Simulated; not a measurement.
# FeRh: all-electron results

```
Fe Rh
1.0
     2.99300    0.00000    0.00000
     0.00000    2.99300    0.00000
     0.00000    0.00000    2.99300
Fe Rh
1 1
Direct
  0.00000 0.00000 0.00000
  0.50000 0.50000 0.50000
```

Atoms are numbered in the order listed.

The cell is COD entry 1541194, as deposited and not checked against the literature; nothing was relaxed.

The magnetic state is the one reached from the start moments; no search over orders was made, so it needn't be the ground state.

All numbers are computed: DFT, PBE, all-electron LAPW, scalar-relativistic; DFT, PBE, PAW with the program's default frozen-core files, scalar-relativistic; DFT, PBE, all-electron PAW with datasets made for the crystal, scalar-relativistic.

For LAPW: a Γ-centred 11×11×11 k mesh, Fermi–Dirac smearing of 0.08 eV, basis error target 0.5 meV/atom, spin-polarised from start moments Fe1 3 μB. PAW takes a cutoff of 420 eV at this cell. The crystal-made all-electron datasets (AE datasets) take a cutoff of 300 eV at this cell. The runs share mesh, smearing and spin set-up. Values come from LAPW unless marked.

```
Band gap                                                                                                               : none: bands cross the Fermi level, a metal
Löwdin charges (with 0.31 e of the cell spilling out of the atomic basis, so their sizes and signs hang on that basis) : Fe1 0.57, Rh2 -0.25 e
Bader charges (from the PAW run)                                                                                       : Fe1 +0.57, Rh2 -0.57 e
Density of states at the Fermi level (0.2 eV bin)                                                                      : 2.02 states/eV per cell
Moment of the cell                                                                                                     : 4.23 μB
Contact hyperfine fields (crystal-made datasets)                                                                       : Fe1 -16.8, Rh2 -49.9 T, core polarisation included, positive along the moment of the spin-up electrons
Volume per atom                                                                                                        : 90.5 bohr³
```

(1) Predict this quantity. Pressure at this cell.

(2) Give the computed value. Moments in the spheres.

Answers

(1) 31.3 kbar.

(2) Fe1 3.22, Rh2 1.05 μB.

Run times: 3 timed runs behind this (inputs of 2 atoms) needed 16 to 31 s of wall time each, on one thread (processor not recorded). The program was a development build.
